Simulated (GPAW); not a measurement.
# SnSe (Fm-3m) in GPAW: further runs

One crystal, SnSe, is run at these levels: r4SCAN, revPBE+D3(BJ); tasks: equation of state.

Program: GPAW 26.7.0. These are calculated values, not measurements. Logs are shortened: lines on timing, memory, paths and dates and some standing lists are left out, and cuts for length are marked. The log counts tension as positive stress, the text compression.

### Step 1. The crystal as given

The structure is cubic, space group Fm-3m (No. 225). The conventional cell has a = 6.020 Å, b = 6.020 Å, c = 6.020 Å, α = 90.00°, β = 90.00°, γ = 90.00°. Sn (site symmetry m-3m) is surrounded by 6 Se at 3.01 Å. Se (site symmetry m-3m) has 6 Sn at 3.01 Å as nearest neighbours.

Measurements of this composition are mostly on another form, of space group No. 62.

### Step 2. Equation of state, r4SCAN

run.py

```python
from ase.eos import EquationOfState
from ase.io import Trajectory, read
from ase.units import GPa
from gpaw import GPAW, PW

atoms = read('SnSe.xyz')

traj = Trajectory('eos.traj', 'w')
volumes, energies = [], []
for x in [0.94, 0.96, 0.98, 1.0, 1.02, 1.04, 1.06]:
    a = atoms.copy()
    a.set_cell(atoms.cell * x**(1 / 3), scale_atoms=True)
    calc = GPAW(mode=PW(600),
                xc='MGGA_X_R4SCAN+MGGA_C_R2SCAN',
                kpts={'size': (6, 6, 6), 'gamma': True},
                occupations={'name': 'fermi-dirac', 'width': 0.05},
                nbands=19,
                convergence={'density': 1e-05, 'energy': 1e-05},
                maxiter=150,
                txt=f'eos-{x:.2f}.txt')
    a.calc = calc
    energies.append(a.get_potential_energy(force_consistent=True))
    volumes.append(a.get_volume())
    p = -a.get_stress()[:3].mean() / GPa
    calc.write(f'eos-{x:.2f}.gpw')
    traj.write(a)
    print(f'{x:.2f} {volumes[-1]:10.4f} A^3 {energies[-1]:14.6f} eV {p:9.3f} GPa', flush=True)

v0, e0, B = EquationOfState(volumes, energies, eos='birchmurnaghan').fit()
print(f'V0 = {v0:.4f} A^3, E0 = {e0:.6f} eV, B0 = {B / GPa:.2f} GPa')
```

SnSe.xyz

```xyz
2
Lattice="0.0000000000 3.0100000000 3.0100000000 3.0100000000 0.0000000000 3.0100000000 3.0100000000 3.0100000000 0.0000000000" Properties=species:S:1:pos:R:3 pbc="T T T"
Sn     0.0000000000      0.0000000000      0.0000000000
Se     3.0100000000      3.0100000000      3.0100000000
```

Potentials or basis: GPAW PAW data sets (gpaw-data 1.2.1), pw.

Started as:

```
> OMP_NUM_THREADS=1 python run.py
```

The program printed:

```text
__  _  _
 | _ |_)|_||  |
 |__||  | ||/\| - 26.7.0

Input parameters:
  mode=PW(ecut=600.0),
  convergence={'density': 1e-05, 'energy': 1e-05},
  kpts=MonkhorstPack(size=(6, 6, 6), gamma=True),
  maxiter=150,
  nbands=19,
  occupations=Occupations(name='fermi-dirac', width=0.05),
  xc=XC(name='MGGA_X_R4SCAN+MGGA_C_R2SCAN')

Diagonalizing LCAO Hamiltonian
Converting LCAO to pw mode

                Se

       Sn

Atoms  # Å, Bohr magnetons
|   | symbol |        x |        y |        z |    initial magnetic moments |
|---|--------|----------|----------|----------|-----------------------------|
| 0 |     Sn | 0.000000 | 0.000000 | 0.000000 | ( 0.0000,  0.0000,  0.0000) |
| 1 |     Se | 2.948554 | 2.948554 | 2.948554 | ( 0.0000,  0.0000,  0.0000) |

Unit cell  # Å
| periodic |        x |        y |        z |  lengths |    angles |
|----------|----------|----------|----------|----------|-----------|
|      yes | 0.000000 | 2.948554 | 2.948554 | 4.169885 | 60.000000 |
|      yes | 2.948554 | 0.000000 | 2.948554 | 4.169885 | 60.000000 |
|      yes | 2.948554 | 2.948554 | 0.000000 | 4.169885 | 60.000000 |

Number of symmetries: 48
Symmetry operations  # r_c * U_cc + t_c -> r_c
|    | kind |            matrix            |
|----|------|------------------------------|
|  0 |  σ   |  1, 0, 0,  1, 0,-1,  1,-1, 0 |
|  1 |  C2  |  1, 0, 0,  1,-1, 0,  1, 0,-1 |
|  2 |  E   |  1, 0, 0,  0, 1, 0,  0, 0, 1 |
|  3 |  σ   |  1, 0, 0,  0, 0, 1,  0, 1, 0 |
|  4 |  C4  |  1, 0,-1,  1, 0, 0,  1,-1, 0 |
|  5 |  S6  |  1, 0,-1,  1,-1, 0,  1, 0, 0 |
|  6 |  σ   |  1, 0,-1,  0, 1,-1,  0, 0,-1 |
|  7 |  C3  |  1, 0,-1,  0, 0,-1,  0, 1,-1 |
|  8 |  S6  |  1,-1, 0,  1, 0, 0,  1, 0,-1 |
|  9 |  C4  |  1,-1, 0,  1, 0,-1,  1, 0, 0 |
| 10 |  C3  |  1,-1, 0,  0,-1, 1,  0,-1, 0 |
| 11 |  σ   |  1,-1, 0,  0,-1, 0,  0,-1, 1 |
| 12 |  σ   |  0, 1, 0,  1, 0, 0,  0, 0, 1 |
| 13 |  C4  |  0, 1, 0,  0, 1,-1, -1, 1, 0 |
| 14 |  C3  |  0, 1, 0,  0, 0, 1,  1, 0, 0 |
| 15 |  S6  |  0, 1, 0, -1, 1, 0,  0, 1,-1 |
| 16 |  C2  |  0, 1,-1,  1, 0,-1,  0, 0,-1 |
| 17 |  σ   |  0, 1,-1,  0, 1, 0, -1, 1, 0 |
| 18 |  S4  |  0, 1,-1,  0, 0,-1,  1, 0,-1 |
| 19 |  C4  |  0, 1,-1, -1, 1, 0,  0, 1, 0 |
| 20 |  C3  |  0, 0, 1,  1, 0, 0,  0, 1, 0 |
| 21 |  σ   |  0, 0, 1,  0, 1, 0,  1, 0, 0 |
| 22 |  S6  |  0, 0, 1,  0,-1, 1, -1, 0, 1 |
| 23 |  C4  |  0, 0, 1, -1, 0, 1,  0,-1, 1 |
| 24 |  S4  |  0, 0,-1,  1, 0,-1,  0, 1,-1 |
| 25 |  C3  |  0, 0,-1,  0, 1,-1,  1, 0,-1 |
| 26 |  C2  |  0, 0,-1,  0,-1, 0, -1, 0, 0 |
| 27 |  S6  |  0, 0,-1, -1, 0, 0,  0,-1, 0 |
| 28 |  S4  |  0,-1, 1,  1,-1, 0,  0,-1, 0 |
| 29 |  C4  |  0,-1, 1,  0, 0, 1, -1, 0, 1 |
| 30 |  C2  |  0,-1, 1,  0,-1, 0,  1,-1, 0 |
| 31 |  σ   |  0,-1, 1, -1, 0, 1,  0, 0, 1 |
| 32 |  C3  |  0,-1, 0,  1,-1, 0,  0,-1, 1 |
| 33 |  S6  |  0,-1, 0,  0, 0,-1, -1, 0, 0 |
| 34 |  S4  |  0,-1, 0,  0,-1, 1,  1,-1, 0 |
| 35 |  C2  |  0,-1, 0, -1, 0, 0,  0, 0,-1 |
| 36 |  C2  | -1, 1, 0,  0, 1, 0,  0, 1,-1 |
| 37 |  S6  | -1, 1, 0,  0, 1,-1,  0, 1, 0 |
| 38 |  S4  | -1, 1, 0, -1, 0, 1, -1, 0, 0 |
| 39 |  C3  | -1, 1, 0, -1, 0, 0, -1, 0, 1 |
| 40 |  S6  | -1, 0, 1,  0, 0, 1,  0,-1, 1 |
| 41 |  C2  | -1, 0, 1,  0,-1, 1,  0, 0, 1 |
| 42 |  C3  | -1, 0, 1, -1, 1, 0, -1, 0, 0 |
| 43 |  S4  | -1, 0, 1, -1, 0, 0, -1, 1, 0 |
| 44 |  C2  | -1, 0, 0,  0, 0,-1,  0,-1, 0 |
| 45 |  i   | -1, 0, 0,  0,-1, 0,  0, 0,-1 |
| 46 |  σ   | -1, 0, 0, -1, 1, 0, -1, 0, 1 |
| 47 |  C2  | -1, 0, 0, -1, 0, 1, -1, 1, 0 |

BZ-sampling:
  Number of BZ points: 216
  Number of IBZ points: 16

  Monkhorst-Pack size: [6, 6, 6]
  Monkhorst-Pack shift: [0.08333333333333333, 0.08333333333333333, 0.08333333333333333]

K-points  # in reciprocal-cell coordinates
|     |                                coordinates |     weight |
|-----|--------------------------------------------|------------|
|   0 | (  0.00000000,   0.00000000,   0.00000000) | 0.00462963 |
|   1 | (  0.16666667,   0.16666667,   0.00000000) | 0.02777778 |
|   2 | (  0.16666667,   0.16666667,   0.16666667) | 0.03703704 |
|   3 | (  0.33333333,   0.16666667,   0.16666667) | 0.05555556 |
|   4 | (  0.33333333,   0.33333333,  -0.33333333) | 0.05555556 |
|   5 | (  0.33333333,   0.33333333,   0.00000000) | 0.02777778 |
|   6 | (  0.33333333,   0.33333333,   0.16666667) | 0.11111111 |
|   7 | (  0.33333333,   0.33333333,   0.33333333) | 0.03703704 |
|   8 | (  0.50000000,   0.33333333,  -0.33333333) | 0.11111111 |
|   9 | (  0.50000000,   0.33333333,  -0.16666667) | 0.05555556 |
| ... |                                            |            |
|  15 | (  0.50000000,   0.50000000,   0.50000000) | 0.01851852 |

Plane wave coefficients: 1724
Cutoff: 600.0 eV

Spin-components: 1 (collinear spins)
Bands:           19
Projectors:      11
Spin-degeneracy: 2
Datatype:        complex128

Parallelization:
  kpt:    1
  domain: 1
  band:   1

Density:
  Valence electrons: 20.0
  Components: 1
  Grid points: [24 24 24]
  Charge: 0.0  # |e|

Potential:
  Grid points: [24 24 24]

species:
  Sn:
    name:    Tin
    Z:       50.0
    valence: 14
    core:    36
    charge:  0.0  # [|e|]
    compensation charges:
      type: gauss
      rc: 0.38  # [Å]
      lmax: 2
    cutoffs:
      filter: 2.23  # [Å]
      core: 2.35  # [Å]
    projectors
    | kind |    occ | energy [eV] | rcut [Å] |
    |------|--------|-------------|----------|
    |   5s |  2.000 |     -10.538 |    1.201 |
    |   5p |  2.000 |      -3.696 |    1.270 |
    |   4d | 10.000 |     -25.845 |    1.185 |
    |    s |        |      16.674 |    1.201 |
    |    p |        |      23.515 |    1.270 |
    |    d |        |       1.367 |    1.185 |

    Using partial waves for Sn as LCAO basis

  Se:
    name:    Selenium
    Z:       34.0
    valence: 6
    core:    28
    charge:  0.0  # [|e|]
    compensation charges:
      type: gauss
      rc: 0.27  # [Å]
      lmax: 2
    cutoffs:
      filter: 1.77  # [Å]
      core: 2.67  # [Å]
    projectors
    | kind |    occ | energy [eV] | rcut [Å] |
    |------|--------|-------------|----------|
    |   4s |  2.000 |     -17.277 |    0.847 |
    |   4p |  4.000 |      -6.512 |    1.005 |
    |    s |        |       9.935 |    0.847 |
    |    p |        |      20.699 |    1.005 |
    |    d |        |       0.000 |    0.847 |

    Using partial waves for Se as LCAO basis

Reference energy: -234114.225438  # eV

eigensolver:
  PPCG
  Converge bands: occupied
  niter=2

density mixing:
  MSR1-Mixer
  Pratt-step length: 0.05
  Maximum mixing coefficient: 0.75
  Old densities: 10
  SVD Regularization: 0.005
  Good broyden scale: 1.0
  Trust region scale: 1.0
  Backstep threshold: 4.0
  History deletion threshold: 6.0
  Fourier metric: weight=20.0, sigma=0.015

occupation numbers:
  Fermi-Dirac:
    width: 0.0500  # eV

poisson solver:
  ecut: 4800.0  # eV

xc functional:
  name: MGGA_X_R4SCAN+MGGA_C_R2SCAN with 2 nearest neighbor stencil

convergence criteria:
- Maximum integral of absolute [dens]ity change: 1e-05 electrons / valence electron
- Maximum [total energy] change in last 3 cyles: 1e-05 eV / valence electron
- Maximum integral of absolute [eigenst]ate change: 4e-08 eV^2 / valence electron
maximum number of iterations: 150

SCF iterations
|iter     | |      energy | eigst |  dens |
|---------|-|-------------|-------|-------|
|iter:   1| |  -45.006116 | -0.08 |       |
|iter:   2| |  -42.376964 | -1.19 | -1.35 |
|iter:   3| |  -42.388652 | -1.47 | -1.36 |
|iter:   4| |  -42.300649 | -2.40 | -1.54 |
|iter:   5| |  -42.306170 | -3.10 | -2.07 |
|iter:   6| |  -42.305461 | -4.17 | -2.51 |
|iter:   7| |  -42.305506 | -5.62 | -3.60 |
|iter:   8| |  -42.305514c| -6.06 | -3.88 |
|iter:   9| |  -42.305514c| -7.03 | -4.25 |
|iter:  10| |  -42.305514c| -7.64c| -4.97 |
|iter:  11| |  -42.305514c| -8.74c| -5.26c|

Converged in 11 steps
Energy contributions relative to reference atoms: (reference = -234114.225438)

Energy contributions:
  Kinetic:          21.425647
  Coulomb:         -20.227082
  Zero:             -0.229581
  External:          0.000000
  Xc:              -43.274492
  Entropy:          -0.000013
  Spinorbit:         0.000000
  ----------------------------
  Free energy:     -42.305520
  Extrapolated:    -42.305514

dipole moment: (-19.961897, -19.961897, -19.961897)  # |e|*Ang

Fermi level: 7.177
Eigenvalues  # (at kpt = [0.000, 0.000, 0.000])
| band index |      eig [eV] | occ [0-2] |
|------------|---------------|-----------|
|          0 |       -15.676 |     2.000 |
|        ... |               |           |
|          2 |       -15.664 |     2.000 |
|          3 |       -15.664 |     2.000 |
|          4 |       -15.664 |     2.000 |
|          5 |        -8.307 |     2.000 |
|          6 |         1.767 |     2.000 |
|          7 |         4.051 |     2.000 |
|          8 |         4.051 |     2.000 |
|          9 |         4.052 |     2.000 |
|         10 |        11.450 |     0.000 |
|         11 |        11.450 |     0.000 |
|         12 |        11.450 |     0.000 |
|         13 |        12.832 |     0.000 |
|         14 |        12.832 |     0.000 |
|         15 |        12.832 |     0.000 |
|         16 |        15.261 |     0.000 |
|         17 |        15.261 |     0.000 |
|         18 |        15.384 |     0.000 |

Gap: 0.784 eV
Transition (v -> c):
  (s=0, k=15, n=9, [0.50, 0.50, 0.50]) -> (s=0, k=15, n=10, [0.50, 0.50, 0.50])
No difference between direct/indirect transitions

Stress tensor  # eV/Ang^3
|         x |         y |         z |
|-----------|-----------|-----------|
| -0.015993 | -0.000000 | -0.000000 |
| -0.000000 | -0.015993 |  0.000000 |
| -0.000000 |  0.000000 | -0.015993 |

# Writing to eos-0.94.gpw (mode='')
```

Run time: 3.2 min. Hardware: 1 thread of Arm Neoverse V2, shared host; peak memory 0.88 GiB.

What came out:

```
Equilibrium volume : 26.77 Å³/atom (rough: see the caveat)
Bulk modulus       : 55 GPa (rough)
```

Energy against volume, from the lowest point:
```tsv
volume (Å³/atom)	energy (meV/atom)
25.635	8.97
26.180	2.29
26.725	0.00
27.271	1.57
27.816	6.60
28.362	14.60
28.907	25.42
```

Caveat: the PAW data sets were made with another functional, which shifts forces and pressure a little.

### Step 3. Equation of state, revPBE+D3(BJ)

run.py: that of step 2 with these lines changed.

```diff
@@ -1 +1,2 @@
+from ase.calculators.mixing import SumCalculator
 from ase.eos import EquationOfState
@@ -3,5 +4,6 @@
 from ase.units import GPa
+from dftd3.ase import DFTD3
 from gpaw import GPAW, PW
 
-atoms = read('SnSe.xyz')
+atoms = read('POSCAR')
 
@@ -13,3 +15,3 @@
     calc = GPAW(mode=PW(600),
-                xc='MGGA_X_R4SCAN+MGGA_C_R2SCAN',
+                xc='revPBE',
                 kpts={'size': (6, 6, 6), 'gamma': True},
@@ -20,4 +22,4 @@
                 txt=f'eos-{x:.2f}.txt')
-    a.calc = calc
-    energies.append(a.get_potential_energy(force_consistent=True))
+    a.calc = SumCalculator([calc, DFTD3(method='revpbe', damping='d3bj')])
+    energies.append(a.get_potential_energy())
     volumes.append(a.get_volume())
```

POSCAR

```
SnSe
1.0
    0.0000000000      3.0100000000      3.0100000000
    3.0100000000      0.0000000000      3.0100000000
    3.0100000000      3.0100000000      0.0000000000
Sn Se
1 1
Direct
    0.0000000000      0.0000000000      0.0000000000
    0.5000000000      0.5000000000      0.5000000000
```

Potentials or basis: the program's PAW data sets (release 1.2.1) made for this functional, pw.

Started as:

```
> OMP_NUM_THREADS=1 python run.py
```

Run time: 56 s. Hardware: 1 thread of Arm Neoverse V2, shared host; peak memory 0.27 GiB.

It converged, with:

| Quantity | Value |
| --- | --- |
| Equilibrium volume | 25.97 Å³/atom |
| Bulk modulus | 59 GPa |
| Pressure derivative of the bulk modulus | 6.3 (rough: it moves with the points fitted) |

Energy against volume, from the lowest point:
```tsv
volume (Å³/atom)	energy (meV/atom)
25.635	0.45
26.180	0.00
26.725	3.37
27.271	10.14
27.816	19.91
28.362	32.22
28.907	46.36
```
